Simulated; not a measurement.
# LaBi: convergence with k mesh

LaBi:

```
CELL_PARAMETERS angstrom
0.00000 3.28250 3.28250
3.28250 0.00000 3.28250
3.28250 3.28250 0.00000
ATOMIC_POSITIONS crystal
Bi 0.49889 0.50429 0.47863
La 0.00438 0.00428 0.99654
```

The cell isn't the ideal one: atoms moved at random, drawn with an rms of 0.05 Å.

- Program: an electronic-structure code
- Task: convergence study
- Functional: LDA
- Potentials or basis: built-in PAW
- Cutoff: 420 eV (not typed: the program's choice for these potentials)
- k mesh: 2 × 2 × 2
- Occupations: fermi-dirac, width 0.05 eV
- Spin: no spin polarisation

These are the settings of the first run; the series varies k mesh, with any setting tied to it.

Hardware: 2 threads of Intel(R) Xeon(R) 6975P-C (Granite Rapids), with other jobs on the host.

Q: The values tried are 2 × 2 × 2, 3 × 3 × 3, 4 × 4 × 4, 5 × 5 × 5, 6 × 6 × 6, 8 × 8 × 8, 10 × 10 × 10, 12 × 12 × 12, loosest first. From which on does the largest force stay within 0.005 eV/Å of the tightest run that finished?

A: From 8 × 8 × 8 on.

| k mesh | energy less the tightest run, at zero smearing (meV/atom) | pressure (GPa) | largest force (eV/Å) | SCF cycles | CPU time (s) | peak memory (GiB) |
| --- | --- | --- | --- | --- | --- | --- |
| 2 × 2 × 2 | 437.31 | -0.98 | 0.517 | 7 | 0.94 | 0.36 |
| 3 × 3 × 3 | 88.59 | -1.28 | 0.216 | 6 | 1.3 | 0.39 |
| 4 × 4 × 4 | 20.92 | -1.30 | 0.336 | 6 | 2.6 | 0.43 |
| 5 × 5 × 5 | 7.94 | -1.37 | 0.311 | 6 | 5.6 | 0.46 |
| 6 × 6 × 6 | 3.19 | -1.38 | 0.319 | 6 | 7 | 0.49 |
| 8 × 8 × 8 | 0.62 | -1.40 | 0.332 | 6 | 15 | 0.65 |
| 10 × 10 × 10 | 0.08 | -1.40 | 0.335 | 6 | 32 | 0.91 |
| 12 × 12 × 12 | 0.00 | -1.40 | 0.334 | 6 | 49 | 1.3 |

Against the tightest run, the energy stays within 1 meV/atom from 8 × 8 × 8 on; the pressure stays within 0.1 GPa from 5 × 5 × 5 on. Meshes of other sizes hit other points, so gaps and Fermi surfaces needn't settle smoothly. The tightest run that finished is the yardstick and may itself not be fully converged.

Caveat, for the tightest run too: spin-orbit coupling is left out, which moves the levels of the heavy elements; the PAW data sets come from PBE, with cores solved anew for the run's functional, which leaves a small shift of forces and pressure.
